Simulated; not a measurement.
## Electric field gradients in SnS

The cell is a Materials Project structure (computed, not necessarily an observed phase), its atoms then relaxed with PBE in this cell.

```
Sn S
1.0
    11.39202    0.00000    0.00000
     0.00000    3.95686    0.00000
     0.00000    0.00000    4.53281
Sn S
4 4
Cartesian
  7.0679 0.9892 1.6450
  4.3241 2.9676 2.8878
  10.0202 2.9676 3.9114
  1.3719 0.9892 0.6214
  3.9903 0.9892 0.1104
  7.4017 2.9676 4.4224
  1.7057 2.9676 2.3768
  9.6863 0.9892 2.1560
```

Atoms are numbered from 1 in the order listed; like atoms form one site, named after its first atom.

Computed with an electronic-structure code: DFT, PBE, plane waves and PAW, scalar-relativistic, 420 eV cutoff, Γ-centred 3×8×7 k-points, Fermi–Dirac smearing 0.01 eV.

C_Q = eQV_zz/h, which is 24.18 MHz for Q = 1 b and V_zz = 10²¹ V/m²; η = (V_xx − V_yy)/V_zz. Directions are in the Cartesian axes of the cell vectors above, for the atom listed; none is given where the gradient is under 0.02 or η is above 0.95.

```tsv
site	first atom	first shell	V_zz (10²¹ V/m²)	η	direction of V_zz (x, y, z)
Sn	1	3 S at 2.67 Å	-11.54	0.36	0.79 0.00 -0.61
S	5	3 Sn at 2.67 Å	-3.79	0.09	0.77 0.00 0.64
```

At Sn V_zz stands upright on the plane through its three neighbours (within 8°).

Without spin–orbit coupling (the program notes it for Sn) the gradients can shift by some per cent, and by up to a factor of two, as the program warns.

The relaxation (4 steps) took 2.8 min of wall time (2.8 min of CPU time) and 0.63 GiB at its peak, on 1 thread of Arm Neoverse N1 (aarch64; 36 cores open to the job, memory cap 3.0 GiB, no GPU), a shared host with a load of 0.9 a core.
